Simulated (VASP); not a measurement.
**Input and output of a VASP PBE single-point calculation on AlAs (strained database structure)**

INCAR

```
NSW = 0
PREC = Accurate
LASPH = .TRUE.
LREAL = .FALSE.
EDIFF = 1E-7
GGA = PE
ENCUT = 520
LCHARG = .TRUE.
IBRION = -1
LELF = .TRUE.
ISMEAR = -1
NELM = 120
ISIF = 2
LWAVE = .FALSE.
SIGMA = 0.02
NBANDS = 16
```

KPOINTS

```
KPOINTS created by Atomic Simulation Environment
0
Gamma
12 12 4
0 0 0
```

KPOINTS_OPT

```
special points
6
Reciprocal
0.0000000000 0.0000000000 0.0000000000 1
0.5000000000 0.0000000000 0.0000000000 1
0.3333333333 0.3333333333 0.0000000000 1
0.0000000000 0.0000000000 0.5000000000 1
0.5000000000 0.0000000000 0.5000000000 1
0.3333333333 0.3333333333 0.5000000000 1
```

POSCAR

```
Al As
 1.0000000000000000
     4.0063028850702729    0.0000000000288677    0.0000000000000000
    -2.0031514425601360    3.4695600737113108    0.0000000000000000
     0.0000000000000000    0.0000000000000000    6.9651496622000000
 Al  As
   2   2
Cartesian
 -0.0000000000166667  2.3130400491504961  0.0237382976385182
  2.0031514425268035  1.1565200245896821  3.5063131287385181
 -0.0000000000166667  2.3130400491504961  2.5951579753486818
  2.0031514425268035  1.1565200245896821  6.0777328064486822
```

VASP ran with the recommended PBE PAW datasets (16 valence electrons in the cell).

Command

```
mpirun -np 1 vasp_std
```

OSZICAR

```
N       E                     dE             d eps       ncg     rms          rms(c)
DAV:   1     0.405077137460E+02    0.40508E+02   -0.57335E+03  1824   0.800E+02
DAV:   2    -0.156832925951E+02   -0.56191E+02   -0.50959E+02  2536   0.119E+02
DAV:   3    -0.190756419280E+02   -0.33923E+01   -0.33774E+01  2392   0.304E+01
DAV:   4    -0.191137482564E+02   -0.38106E-01   -0.38101E-01  2248   0.390E+00
DAV:   5    -0.191145763572E+02   -0.82810E-03   -0.82809E-03  2792   0.582E-01    0.432E+00
DAV:   6    -0.187325769557E+02    0.38200E+00   -0.42613E-01  2296   0.292E+00    0.247E+00
DAV:   7    -0.186723814024E+02    0.60196E-01   -0.24493E-01  2456   0.218E+00    0.868E-01
DAV:   8    -0.186731994695E+02   -0.81807E-03   -0.16165E-02  1992   0.670E-01    0.161E-01
DAV:   9    -0.186736360268E+02   -0.43656E-03   -0.88866E-04  2480   0.181E-01    0.790E-02
DAV:  10    -0.186739339517E+02   -0.29792E-03   -0.45527E-04  1992   0.114E-01    0.187E-02
DAV:  11    -0.186739306210E+02    0.33307E-05   -0.34555E-05  2536   0.292E-02    0.120E-02
DAV:  12    -0.186739310236E+02   -0.40258E-06   -0.39745E-06  2176   0.109E-02    0.556E-03
DAV:  13    -0.186739315130E+02   -0.48943E-06   -0.17585E-06  2408   0.654E-03    0.274E-03
DAV:  14    -0.186739317208E+02   -0.20778E-06   -0.18550E-07  2056   0.227E-03    0.115E-03
DAV:  15    -0.186739316639E+02    0.56912E-07   -0.49481E-08  1584   0.119E-03
   1 F= -.18673932E+02 E0= -.18673932E+02  d E =-.586929E-11
       N       E                     dE             ncg
DAV:   1     0.179839441750E+04   -0.19107E+04      192
DAV:   2     0.147471063248E+04   -0.32368E+03      264
DAV:   3     0.145610510470E+04   -0.18606E+02      240
DAV:   4     0.145587060538E+04   -0.23450E+00      224
DAV:   5     0.145586565119E+04   -0.49542E-02      296
DAV:   6     0.145586559922E+04   -0.51976E-04      248
DAV:   7     0.145586559885E+04   -0.36144E-06      272
DAV:   8     0.145586559885E+04   -0.68696E-08      176
```

From OUTCAR

```
k-points           NKPTS =     57   k-points in BZ     NKDIM =     57   number of bands    NBANDS=     16

   NELECT =      16.0000    total number of electrons

   dimension x,y,z NGX =    30 NGY =   30 NGZ =   54
   dimension x,y,z NGXF=    60 NGYF=   60 NGZF=  108

  energy-cutoff  :      520.00
  volume of cell :       96.82
      direct lattice vectors                 reciprocal lattice vectors
     4.006302885  0.000000000  0.000000000     0.249606689  0.144110489  0.000000000
    -2.003151443  3.469560074  0.000000000    -0.000000000  0.288220979  0.000000000
     0.000000000  0.000000000  6.965149662     0.000000000  0.000000000  0.143571933

 k-points in reciprocal lattice and weights: KPOINTS created by Atomic Simulation Env
   0.00000000  0.00000000  0.00000000       0.002
   0.08333333  0.00000000  0.00000000       0.010
   0.16666667  0.00000000  0.00000000       0.010
   0.25000000  0.00000000  0.00000000       0.010
   0.33333333  0.00000000  0.00000000       0.010
   0.41666667  0.00000000  0.00000000       0.010
   0.50000000  0.00000000  0.00000000       0.005
   0.08333333  0.08333333  0.00000000       0.010
   ...

 E-fermi :   3.9667

 k-point     1 :       0.0000    0.0000    0.0000
  band No.  band energies     occupation
      1      -8.1668      2.00000
      2      -7.0563      2.00000
      3      -2.0313      2.00000
      4       2.7961      2.00000
      5       2.7961      2.00000
      6       3.0639      2.00000
      7       3.5643      2.00000
      8       3.5643      2.00000
      9       4.7963      0.00000
     10       5.5595      0.00000
     11       7.4951      0.00000
     12       7.5912      0.00000
     13       7.5912      0.00000
     14       8.9750      0.00000
     15       8.9750      0.00000
     16      10.8735      0.00000

 k-point     2 :       0.0833    0.0000    0.0000
  band No.  band energies     occupation
      1      -8.1075      2.00000
      2      -7.0101      2.00000
      3      -1.9783      2.00000
      4       2.2433      2.00000
      5       2.6682      2.00000
      6       2.8608      2.00000
      7       3.0515      2.00000
      8       3.4914      2.00000
      9       5.2600      0.00000
     10       6.0495      0.00000
     11       7.4518      0.00000
     12       7.7395      0.00000
     13       7.7427      0.00000
     14       8.8979      0.00000
     15       9.2273      0.00000
     16      10.2562      0.00000

 k-point     3 :       0.1667    0.0000    0.0000
  band No.  band energies     occupation
      1      -7.9343      2.00000
      2      -6.8798      2.00000
      3      -1.8330      2.00000
      4       1.2369      2.00000
      5       1.7914      2.00000
      6       2.3726      2.00000
      7       2.9043      2.00000
      8       3.2915      2.00000
      9       5.7702      0.00000
     10       6.3311      0.00000
     11       7.7678      0.00000
     12       7.8904      0.00000
     13       8.0703      0.00000
     14       9.2289      0.00000
     15       9.4972      0.00000
     16       9.8947      0.00000

 k-point     4 :       0.2500    0.0000    0.0000
  band No.  band energies     occupation
      1      -7.6633      2.00000
      2      -6.6941      2.00000
      3      -1.6575      2.00000
      4       0.3211      2.00000
      5       0.7426      2.00000
      6       2.0463      2.00000
      7       2.6316      2.00000
      8       3.0365      2.00000
      9       6.0054      0.00000
     10       6.1210      0.00000
     11       7.4536      0.00000
     12       8.1591      0.00000
     13       8.2591      0.00000
     14       9.6616      0.00000
     15      10.2663      0.00000
     16      10.7145      0.00000

 k-point     5 :       0.3333    0.0000    0.0000
  band No.  band energies     occupation
      1      -7.3297      2.00000
      2      -6.5092      2.00000
      3      -1.6254      2.00000
      4      -0.3198      2.00000
      5      -0.0118      2.00000
      6       1.7741      2.00000
      7       2.2148      2.00000
      8       2.8061      2.00000
      9       5.7093      0.00000
     10       6.3105      0.00000
     11       7.0561      0.00000
     12       8.0735      0.00000
     13       8.2215      0.00000
     14      10.0946      0.00000
     15      10.5382      0.00000
     16      11.2754      0.00000

 k-point     6 :       0.4167    0.0000    0.0000
  band No.  band energies     occupation
      1      -7.0064      2.00000
      2      -6.4027      2.00000
      3      -1.7953      2.00000
      4      -0.9291      2.00000
      5      -0.0157      2.00000
      6       1.5982      2.00000
      7       1.7538      2.00000
      8       2.6514      2.00000
      9       5.5245      0.00000
     10       6.3050      0.00000
     11       6.8646      0.00000
     12       8.1302      0.00000
     13       8.3133      0.00000
     14       9.6603      0.00000
     15      10.2874      0.00000
     16      12.0271      0.00000

 k-point     7 :       0.5000    0.0000    0.0000
  band No.  band energies     occupation
      1      -6.8487      2.00000
      2      -6.3904      2.00000
      3      -1.8812      2.00000
      4      -1.1891      2.00000
      5       0.1172      2.00000
      6       1.5143      2.00000
      7       1.5377      2.00000
      8       2.5974      2.00000
      9       5.4606      0.00000
     10       6.2663      0.00000
     11       6.8234      0.00000
     12       8.0908      0.00000
     13       8.6608      0.00000
     14       9.1835      0.00000
     15      10.2552      0.00000
     16      11.9748      0.00000

 k-point     8 :       0.0833    0.0833    0.0000
  band No.  band energies     occupation
      1      -7.9911      2.00000
      2      -6.9217      2.00000
      3      -1.8787      2.00000
      4       1.5666      2.00000
      5       2.0075      2.00000
      6       2.4933      2.00000
      7       2.9590      2.00000
      8       3.2871      2.00000
      9       5.6773      0.00000
     10       6.5899      0.00000
     11       7.2498      0.00000
     12       8.0598      0.00000
     13       8.0907      0.00000
     14       8.8108      0.00000
     15       9.6272      0.00000
     16       9.9279      0.00000

 k-point     9 :       0.1667    0.0833    0.0000
  band No.  band energies     occupation
      1      -7.7685      2.00000
      2      -6.7629      2.00000
      3      -1.7126      2.00000
      4       0.7122      2.00000
      5       1.0805      2.00000
      6       2.0417      2.00000
      7       2.7708      2.00000
      8       2.9712      2.00000
      9       6.0931      0.00000
     10       6.5796      0.00000
     11       7.6242      0.00000
     12       7.9125      0.00000
     13       8.3405      0.00000
     14       9.1903      0.00000
     15       9.4142      0.00000
     16      10.4026      0.00000

 k-point    10 :       0.2500    0.0833    0.0000
  band No.  band energies     occupation
      1      -7.4636      2.00000
      2      -6.5751      2.00000
      3      -1.5892      2.00000
      4      -0.0087      2.00000
      5       0.2436      2.00000
      6       1.6342      2.00000
      7       2.4367      2.00000
      8       2.6634      2.00000
      9       6.2518      0.00000
     10       6.4385      0.00000
     11       7.3093      0.00000
     12       8.0559      0.00000
     13       8.2316      0.00000
     14       9.7710      0.00000
     15      10.3037      0.00000
     16      10.4783      0.00000

 k-point    11 :       0.3333    0.0833    0.0000
  band No.  band energies     occupation
      1      -7.1264      2.00000
      2      -6.4279      2.00000
      3      -1.6743      2.00000
      4      -0.6532      2.00000
      5      -0.0326      2.00000
      6       1.3581      2.00000
      7       1.9901      2.00000
      8       2.4287      2.00000
      9       6.0381      0.00000
     10       6.6492      0.00000
     11       6.8451      0.00000
     12       8.0184      0.00000
     13       8.4158      0.00000
     14       9.9386      0.00000
     15      10.4861      0.00000
     16      11.0288      0.00000

 k-point    12 :       0.4167    0.0833    0.0000
  band No.  band energies     occupation
      1      -6.8613      2.00000
      2      -6.3829      2.00000
      3      -1.8146      2.00000
      4      -1.1081      2.00000
      5       0.1067      2.00000
      6       1.2544      2.00000
      7       1.5784      2.00000
      8       2.3041      2.00000
      9       5.9452      0.00000
     10       6.5195      0.00000
     11       6.7915      0.00000
     12       8.1047      0.00000
     13       8.7294      0.00000
     14       9.3500      0.00000
     15      10.2667      0.00000
     16      12.0218      0.00000

 ...

  Total        0.2231491      0.2231491     -3.5021511      0.0000000      0.0000000      0.0000000
  in kB        3.6928110      3.6928110    -57.9557888      0.0000000      0.0000000      0.0000000
  external PRESSURE =     -16.8567223 kB  Pullay stress =       0.0000000 kB

 POSITION                                       TOTAL-FORCE (eV/Angst)
 -----------------------------------------------------------------------------------
     -0.00000      2.31304      0.02374        -0.000000      0.000000      0.044777
      2.00315      1.15652      3.50631         0.000000     -0.000000      0.044777
     -0.00000      2.31304      2.59516        -0.000000      0.000000     -0.044777
      2.00315      1.15652      6.07773        -0.000000     -0.000000     -0.044777
 -----------------------------------------------------------------------------------
    total drift:                               -0.000000     -0.000000     -0.000155

  FREE ENERGIE OF THE ION-ELECTRON SYSTEM (eV)
  ---------------------------------------------------
  free  energy   TOTEN  =       -18.6739316639 eV

  energy  without entropy=      -18.6739316638  energy(sigma->0) =      -18.67393166
```

```
gap between bands v and c : 1.23 eV
least direct gap          : 1.23 eV
pressure                  : -1.7 GPa
largest force             : 0.04 eV/Å
```

Band v is the last that the valence electrons fill when counted band by band, and c is the next.

The run took about 73 s on one core of a shared host (Intel Xeon Platinum 8488C) and held 0.28 GiB at most.
